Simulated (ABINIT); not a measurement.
# TaS2 in ABINIT: convergence with pawecutdg

Input of the first run (pawecutdg 20.6); the others differ in this setting and in those tied to it:

run.abi

```
pp_dirpath "./"
pseudos "Ta.GGA_PBE-JTH.xml, S.GGA_PBE-JTH.xml"

acell 6.6152904436 6.6152904436 6.6152904436 Angstrom
rprim
     0.2522660237     0.1456458567     0.9566342758
    -0.2522660237     0.1456458567     0.9566342758
     0.0000000000    -0.2912917134     0.9566342758
ntypat 2
znucl 73 16
natom 3
typat 1 2 2
xred
     0.1667489900     0.1667489900     0.1667489900
     0.4184459300     0.4184459300     0.4184459300
     0.5818050800     0.5818050800     0.5818050800

ecut 20.0
pawecutdg 20.6
pawxcdev 0

kptopt 1
ngkpt 9 9 9
nshiftk 1
shiftk 0.0 0.0 0.0

ixc 11

nband 17
occopt 4
tsmear 0.05 eV

nstep 100
tolvrs 1.0e-9

iomode 3
prtwf 0
prtden 0
prteig 0
prtebands 0
enunit 1
```

Potentials or basis: JTH PAW PBE v2.0.

The run is started by

```console
$ abinit run.abi > log 2>&1
```

Measurements of this composition are mostly on another form, of space group No. 194.

Hardware: 1 thread of Intel(R) Xeon(R) CPU @ 2.60GHz (Ice Lake) (shared host).

Problem. The values tried are 20.6, 24, 30, 36, 44, 54, 66, loosest first. From which on does the largest force stay within 0.005 eV/Å of the tightest run that finished?

Solution. From 44 on.

```tsv
pawecutdg	energy less the tightest run (meV/atom)	pressure (GPa)	largest force (eV/Å)	SCF cycles	CPU time (s)	peak memory (GiB)
20.6	-1.13	1.32	0.184	15	270	0.23
24	-1.46	1.17	0.177	15	270	0.25
30	-0.43	1.23	0.202	15	270	0.26
36	-0.64	1.22	0.197	15	270	0.3
44	-0.14	1.18	0.192	15	280	0.34
54	-0.01	1.19	0.191	16	290	0.41
66	0.00	1.20	0.192	16	280	0.46
```

Against the tightest run, the energy stays within 1 meV/atom from 30 on; the pressure stays within 0.1 GPa from 24 on. The tightest run that finished is the yardstick and may itself not be fully converged.

The run has no spin-orbit coupling, so splittings on Ta are missing.
